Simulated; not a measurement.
The system is TiAu.

```
Au Ti
1.0
     4.61507    0.00000    0.00000
     0.00000    2.95519    0.00000
     0.00000    0.00000    4.94751
Au Ti
2 2
Direct
  0.75000 0.50000 0.67589
  0.25000 0.50000 0.32411
  0.75000 0.00000 0.17981
  0.25000 0.00000 0.82019
```

The cell is a database's computed one.

Base run:

- Program: an electronic-structure code
- Functional: PBEsol
- Potentials or basis: all-electron LAPW, scalar-relativistic
- Cutoff: 229 eV
- Density cutoff: 917 eV
- Basis error allowed: 0.002 eV/atom
- k mesh: 6 × 9 × 6
- Occupations: fermi-dirac, width 0.05 eV
- Spin: no spin polarisation

Its results: pressure -5.9 GPa; largest force 0.330 eV/Å.

Problem. The run is repeated on the same cell with these changes: functional from PBEsol to LDA. What comes out?

Solution. Pressure -10.3 GPa; largest force 0.335 eV/Å.

LDA binds more tightly than PBEsol, so the same cell stands under less pressure.

Not every run made on this cell is shown here.

Wall-clock times with 4 atoms in the input: PBEsol band structure, 63 s; LDA band structure, 63 s. They ran on 2 threads of Arm Neoverse V1. This isn't a like-for-like benchmark. The hosts were shared, so the times are rough. The program was a development build.
